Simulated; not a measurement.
NaRhO$_{2}$: quadrupole couplings from first principles

```
Na Rh O
1.0
     1.55867    0.89990    5.09169
    -1.55867    0.89990    5.09169
     0.00000   -1.79980    5.09169
Na Rh O
1 1 2
Direct
  0.00000 0.00000 0.00000
  0.50000 0.50000 0.50000
  0.76592 0.76592 0.76592
  0.23408 0.23408 0.23408
```

Atoms are numbered in the order listed.

The cell is the one relaxed in the Materials Project (mp-8830), not relaxed further here; entries there can be hypothetical.

All numbers are computed: DFT, r2SCAN, all-electron PAW with datasets made for the crystal, scalar-relativistic; DFT, r2SCAN, PAW with the program's default frozen-core files, scalar-relativistic.

For the crystal-made all-electron datasets (AE datasets): a Γ-centred 9×9×9 k mesh, Fermi–Dirac smearing of 0.03 eV, cutoff 440 eV (chosen by the program for this cell), no spin polarisation. PAW takes a cutoff of 500 eV at this cell (files made with PBE, cores remade for this functional). The runs share mesh, smearing and spin set-up.

At some sites the methods part by over 20 %, so those gradients aren't settled.

Spin–orbit coupling is left out, which moves gradients at and beside heavy atoms by some per cent and at worst by a factor of two.

Vzz is the principal value of largest size of the traceless field-gradient tensor, in 10²¹ V/m², and η = (Vxx − Vyy)/Vzz with |Vzz| ≥ |Vyy| ≥ |Vxx|.

```
site  site symmetry  Vzz (η), AE datasets      Vzz (η), PAW
 Na1            -3m      -0.45 (η = 0.00)  -0.44 (η = 0.00)
 Rh2            -3m      -0.07 (η = 0.00)  -0.46 (η = 0.00)
  O3             3m      -4.29 (η = 0.00)  -4.30 (η = 0.00)
```

The Cartesian tensor at O3 from AE datasets, in 10²¹ V/m²:

```
 2.14  0.00  0.00
 0.00  2.14  0.00
 0.00  0.00 -4.29
```

(1) Taking Q(O-17) = -0.0256 b, what quadrupole coupling constant follows at O3 from AE datasets?

## Answers

(1) Cq = eQVzz/h = 24.180 MHz × -0.0256 × (-4.29) = 2.66 MHz.

Of two timed runs behind this (inputs of 4 atoms), the shorter took 28 s of wall time and the longer 49 s, on one thread of Intel Xeon Platinum 8488C (Sapphire Rapids). Launch command: `dft run input.yaml --threads 1 --pin off --max-ram 4096MiB --backend cpu --events-out ev --progress --plain --runs-dir out`. The hosts were shared, so the times are rough. The program was a development build.
